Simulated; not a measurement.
MnIr:

```xyz
2
Lattice="1.3246 0.7648 4.2399 -1.3246 0.7648 4.2399 0.0000 -1.5295 4.2399" Properties=species:S:1:pos:R:3 pbc="T T T"
Ir    0.0000    0.0000    0.0000
Mn    0.0000    0.0000    6.3598
```

The cell comes from a database or a generator and needn't be the stable form of this composition.

Base run:

| Item | Value |
| --- | --- |
| Program | unnamed code |
| Functional | PBEsol |
| Potentials or basis | all-electron LAPW, scalar-relativistic |
| Cutoff | 300 eV (chosen from the basis error) |
| Basis error allowed | 0.001 eV/atom |
| k mesh | 12 × 12 × 12 |
| Occupations | fermi-dirac, width 0.05 eV |
| Spin | collinear spin, ferromagnetic start |
| Starting moments | [0.6, 4.0] μB |

Its results: pressure -7.7 GPa; net moment 1.20 μB per cell; site moments Ir -0.06; Mn +1.26 μB.

**Question.** The run is repeated on the same cell with these changes: functional from PBEsol to LDA. What comes out?

**Answer.** Pressure -17.0 GPa; net moment 0.66 μB per cell; site moments Ir -0.04; Mn +0.70 μB.

LDA binds more tightly than PBEsol, so the same cell stands under less pressure.

Caveats: the moment fell far below its start of 4 μB, so a state of higher moment may lie lower in energy.

Wall-clock times with 2 atoms in the input: LDA band structure, 92 s; PBEsol band structure, 95 s. They ran on 2 threads of Arm Neoverse V1. Launch command: `dft run input.yaml --threads 2 --pin off --max-ram 6144MiB --backend cpu --events-out ev --progress --plain --runs-dir out`. Each time covers all that its run computed. The hosts were shared, and the program was a development build.
